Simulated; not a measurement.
# LaSi (Cmcm): a single-point run

Wanted: a converged single-point run for LaSi (Cmcm), and a check of what comes out. The structure is shown as the input types it.

Method: Kohn-Sham DFT, with the functional, basis and potentials that each input names (as first typed).

1 further run of the same task is left out (it didn't finish).

## Step 1: The structure to begin with

The structure is orthorhombic, space group Cmcm (No. 63). Conventional cell: a = 4.612 Å, b = 13.486 Å, c = 6.641 Å, α = 90.00°, β = 90.00°, γ = 90.00°. La (site symmetry m2m) is surrounded by 6 Si at 3.18 to 3.24 Å. Around La (site symmetry m2m) lie 8 Si at 3.15 to 3.24 Å and 5 La at 3.59 to 3.80 Å. Si (site symmetry m) has 2 Si at 2.47 to 2.60 Å and 7 La at 3.15 to 3.24 Å as nearest neighbours.

Coordinates:

```cif
data_structure
_symmetry_space_group_name_H-M 'P 1'
_symmetry_Int_Tables_number 1
_cell_length_a 7.1265
_cell_length_b 7.1265
_cell_length_c 6.6409
_cell_angle_alpha 90.000
_cell_angle_beta 90.000
_cell_angle_gamma 142.239
_cell_volume 206.54
loop_
_atom_site_label
_atom_site_type_symbol
_atom_site_fract_x
_atom_site_fract_y
_atom_site_fract_z
_atom_site_occupancy
La1 La 0.27531 0.72469 0.25000 1
La2 La 0.72469 0.27531 0.75000 1
La3 La 0.55095 0.44905 0.25000 1
La4 La 0.44905 0.55095 0.75000 1
Si1 Si 0.09119 0.90881 0.93626 1
Si2 Si 0.90881 0.09119 0.06374 1
Si3 Si 0.90881 0.09119 0.43626 1
Si4 Si 0.09119 0.90881 0.56374 1
```

## Step 2: The calculation

File input.yaml:

```yaml
crystal:
  lattice:
    - [2.3061019151, -6.7431040225, 0.0]
    - [2.3061019151, 6.7431040225, 0.0]
    - [0.0, 0.0, 6.6409494171]
  atoms:
    - { symbol: La, position: [0.2753074528, 0.7246925472, 0.25] }
    - { symbol: La, position: [0.7246925472, 0.2753074528, 0.75] }
    - { symbol: La, position: [0.550946863, 0.449053137, 0.25] }
    - { symbol: La, position: [0.449053137, 0.550946863, 0.75] }
    - { symbol: Si, position: [0.0911934371, 0.9088065629, 0.9362648229] }
    - { symbol: Si, position: [0.9088065629, 0.0911934371, 0.0637351771] }
    - { symbol: Si, position: [0.9088065629, 0.0911934371, 0.4362648229] }
    - { symbol: Si, position: [0.0911934371, 0.9088065629, 0.5637351771] }
basis:
  ecutwfc: 500
  ecutrho_ratio: 4
kpoints:
  mp_grid: { grid: [8, 8, 4] }
hamiltonian:
  xc: r2scan
  hubbard: { sites: [{ species: La, l: f, u_eff: 40.0 }] }
scf:
  occupations: { method: gaussian, width: 0.05 }
  max_iter: 80
output:
  forces: true
  stress: true
```

Command:

```console
$ dft run input.yaml --threads 4 --pin off --max-ram 8192MiB --backend cpu --events-out ev --progress --plain --runs-dir out
```

What happens when this is run?

This run ends as converged, with warnings (filled band counts differ across k points). Convergence says nothing about whether the input makes sense.

Look at the input: hamiltonian.hubbard.sites is [{species: La, l: f, u_eff: 40.0}]. The U is far outside the few eV that correlated shells need; it reshapes the shell's occupations.

To check: delete hamiltonian.hubbard.sites.

Timing: of two timed runs behind this (inputs of 8 atoms), the shorter took 9.3 s of wall time and the longer 34 s, on 4 threads of AMD EPYC 9R45 (Zen 5). Of these: r2SCAN single point, 34 s. The hosts were shared, and the program was a development build.
